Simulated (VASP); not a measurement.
# TiNi (Pm-3m) in VASP: a series of runs, part 2 of 2

VASP 6.6.1.

### Step 6. Single point, PBE (the database's cell and atoms)

INCAR reads:

```
  PREC = Accurate
  ENCUT = 520
  EDIFF = 1E-6
  ISMEAR = 0
  SIGMA = 0.1
  LREAL = False
  LASPH = True
  NELM = 100
  ALGO = Normal
  ISIF = 2
  LWAVE = False
  LCHARG = True
  GGA = PE
  LELF = True
  LVHAR = True
  NBANDS = 18
```

KPOINTS reads:

```
regular mesh
0
Gamma
  14 14 14
```

POSCAR reads:

```
TiNi
1.0
    2.9880661300      0.0000000000      0.0000000000
    0.0000000000      2.9880661300      0.0000000000
    0.0000000000      0.0000000000      2.9880661300
Ti Ni
1 1
Direct
    0.5000000000      0.5000000000      0.5000000000
    0.0000000000      0.0000000000      0.0000000000
```

Potentials or basis: VASP PAW PBE potentials, release 64 (Ti_sv, Ni).

Command:

```bash
cat potpaw_PBE.64/Ti_sv/POTCAR potpaw_PBE.64/Ni/POTCAR > POTCAR
mpirun -np 1 vasp_std > vasp.out
```

OUTCAR:

```text
PREC = Accurate
   ENCUT = 520
   EDIFF = 1E-6
   ISMEAR = 0
   LREAL = False
   LASPH = True
   NELM = 100
   ISIF = 2
   GGA = PE

 ion  position               nearest neighbor table
   1  0.500  0.500  0.500-   2 2.59   2 2.59   2 2.59   2 2.59   2 2.59   2 2.59   2 2.59   2 2.59

   2  0.000  0.000  0.000-   1 2.59   1 2.59   1 2.59   1 2.59   1 2.59   1 2.59   1 2.59   1 2.59

  LATTYP: Found a simple cubic cell.
 ALAT       =     2.9880661300

  Lattice vectors:

 A1 = (   2.9880661300,   0.0000000000,   0.0000000000)
 A2 = (   0.0000000000,   2.9880661300,   0.0000000000)
 A3 = (   0.0000000000,   0.0000000000,   2.9880661300)

Analysis of symmetry for initial positions (statically):
=====================================================================
 Subroutine PRICEL returns:
 Original cell was already a primitive cell.

 Routine SETGRP: Setting up the symmetry group for a
 simple cubic supercell.

 Subroutine GETGRP returns: Found 48 space group operations
 (whereof 48 operations were pure point group operations)
 out of a pool of 48 trial point group operations.

The static configuration has the point symmetry O_h .

Analysis of symmetry for dynamics (positions and initial velocities):
=====================================================================
 Subroutine PRICEL returns:
 Original cell was already a primitive cell.

 Routine SETGRP: Setting up the symmetry group for a
 simple cubic supercell.

 Subroutine GETGRP returns: Found 48 space group operations
 (whereof 48 operations were pure point group operations)
 out of a pool of 48 trial point group operations.

The dynamic configuration has the point symmetry O_h .

 Subroutine INISYM returns: Found 48 space group operations
 (whereof 48 operations are pure point group operations),
 and found     1 'primitive' translations

[... 111 lines left out ...]
   IALGO  =     38    algorithm
   IMIX   =      4    mixing-type and parameters
     AMIX     =   0.40;   BMIX     =  1.00
     AMIX_MAG =   1.60;   BMIX_MAG =  1.00
  volume/ion in A,a.u.               =      13.34        90.02
  Fermi-wavevector in a.u.,A,eV,Ry     =   1.535178  2.901067 32.065840  2.356773
  Thomas-Fermi vector in A             =   2.642003
   LORBIT       =      0    0 simple, 1 ext, 2 COOP (PROOUT), +10 PAW based schemes
   GGA     = PE    functional components
   LHFCALC =     F    Hartree Fock is set to
   AEXX    =    0.0000 exact exchange contribution
   IVDW    =     0    specifies the selected vdW correction
   LEPSILON=     F    determine dielectric tensor
   LRPA    =     F    only Hartree local field effects (RPA)
 non-spin polarized calculation
 Gauss-broadening in eV      SIGMA  =   0.10
  energy-cutoff  :      520.00
  volume of cell :       26.68
 maximum number of plane-waves:       739
 NGX is ok and might be reduce to    24
   NGX = 11   NGY = 11   NGZ = 11

 number of electron      21.9999986 magnetization

 Free energy of the ion-electron system (eV)
  ---------------------------------------------------
  ext. energy  EPLUGINS =         0.00000000
  ---------------------------------------------------
  free energy    TOTEN  =       -14.01913120 eV

  energy without entropy =      -14.00490621  energy(sigma->0) =      -14.01201870

 E-fermi :   9.6167     XC(G=0): -12.5030

 val. band max:        9.6041253171   @ k =   0.3571   0.2857   0.2857
 cond. band min:       9.6197750135   @ k =   0.3571   0.2143   0.2143
 fundamental gap:      0.0156496964
 Fermi energy:         9.6166984829

 k-point     1 :       0.0000    0.0000    0.0000
  band No.  band energies     occupation
      1     -47.5595      2.00000
      2     -23.6540      2.00000
      3     -23.6540      2.00000
      4     -23.6540      2.00000
      5       1.8090      2.00000
      6       5.7395      2.00000
[... 481 lines left out ...]
      5       4.5724      2.00000
      6       6.2214      2.00000
[... 10 lines left out ...]
     17      18.8116      0.00000
     18      22.9760      0.00000

 [... further k-points ...]

------------------------ aborting loop because EDIFF is reached ----------------------------------------

  FORCE on cell =-STRESS in cart. coord.  units (eV):
  Direction    XX          YY          ZZ          XY          YZ          ZX
  --------------------------------------------------------------------------------------
  -------------------------------------------------------------------------------------
  Total        0.6108841      0.6108841      0.6108841      0.0000000     -0.0000000     -0.0000000
  in kB       36.6858647     36.6858647     36.6858647      0.0000000     -0.0000000     -0.0000000
  external PRESSURE =      36.6858647 kB  Pullay stress =       0.0000000 kB

 VOLUME and BASIS-vectors are now :
 -----------------------------------------------------------------------------
  energy-cutoff  :      520.00
  volume of cell :       26.68
      direct lattice vectors                 reciprocal lattice vectors
     2.988066130  0.000000000  0.000000000     0.334664615  0.000000000  0.000000000
     0.000000000  2.988066130  0.000000000     0.000000000  0.334664615  0.000000000
     0.000000000  0.000000000  2.988066130     0.000000000  0.000000000  0.334664615

 POSITION                                       TOTAL-FORCE (eV/Angst)
 -----------------------------------------------------------------------------------
      1.49403      1.49403      1.49403         0.000000      0.000000      0.000000
      0.00000      0.00000      0.00000         0.000000      0.000000      0.000000
 -----------------------------------------------------------------------------------
    total drift:                                0.000000      0.000000     -0.000000

  FREE ENERGIE OF THE ION-ELECTRON SYSTEM (eV)
  ---------------------------------------------------
  free  energy   TOTEN  =       -14.0191311958 eV

  energy  without entropy=      -14.0049062096  energy(sigma->0) =      -14.01201870
```

It took 28 s on 1 thread of Intel Xeon Platinum 8488C (Sapphire Rapids), shared host; peak memory 0.18 GiB.

Results:

- Free energy: -14.0191 eV
- Pressure: 3.7 GPa
- Band gap on the k mesh: none (metal or under the smearing width)

Levels at points of the mesh, in eV from the Fermi level:
| k point | band 9 | band 10 | band 11 | band 12 | band 13 | band 14 |
| --- | --- | --- | --- | --- | --- | --- |
| (0.00, 0.00, 0.00) | -1.98 | -1.98 | 0.46 | 0.46 | 2.60 | 2.60 |
| (0.50, 0.00, 0.00) | -2.08 | -1.67 | -0.73 | -0.59 | 0.65 | 0.65 |
| (0.50, 0.50, 0.00) | -1.27 | -0.72 | 0.51 | 0.51 | 0.92 | 2.30 |
| (0.50, 0.50, 0.50) | -2.14 | -2.14 | -1.25 | -1.25 | 3.14 | 3.14 |

Spin polarisation is off, so any magnetic state and its effect on volume and gap are missing.

### Step 7. Summary

```tsv
task	spin	cell	k mesh	cutoff (eV)	smearing	gap on the mesh (eV)	pressure (GPa)	moment (μB)	relaxed volume (Å³/atom)
relaxation of cell and atoms	collinear, typed start	relaxed	14 × 14 × 14	600	gaussian 0.1 eV	none	0.0	0.00	13.64
single point	off	cell and atoms relaxed tightly for response	14 × 14 × 14	520	fermi-dirac 0.15 eV	none	-0.2	-	-
single point	collinear, typed start	as given	6 × 6 × 6	520	gaussian 0.1 eV	none	3.9	0.62	-
relaxation of cell and atoms	off	relaxed from: cell and atoms relaxed tightly for response	14 × 14 × 14	600	fermi-dirac 0.15 eV	none	0.0	-	13.68
single point	off	the database's cell and atoms	14 × 14 × 14	520	gaussian 0.1 eV	none	3.7	-	-
```

Alike in all rows: level PBE; potentials or basis VASP PAW PBE potentials, release 64 (Ti_sv, Ni).

Absolute energies hang on the potentials; compare differences alone.
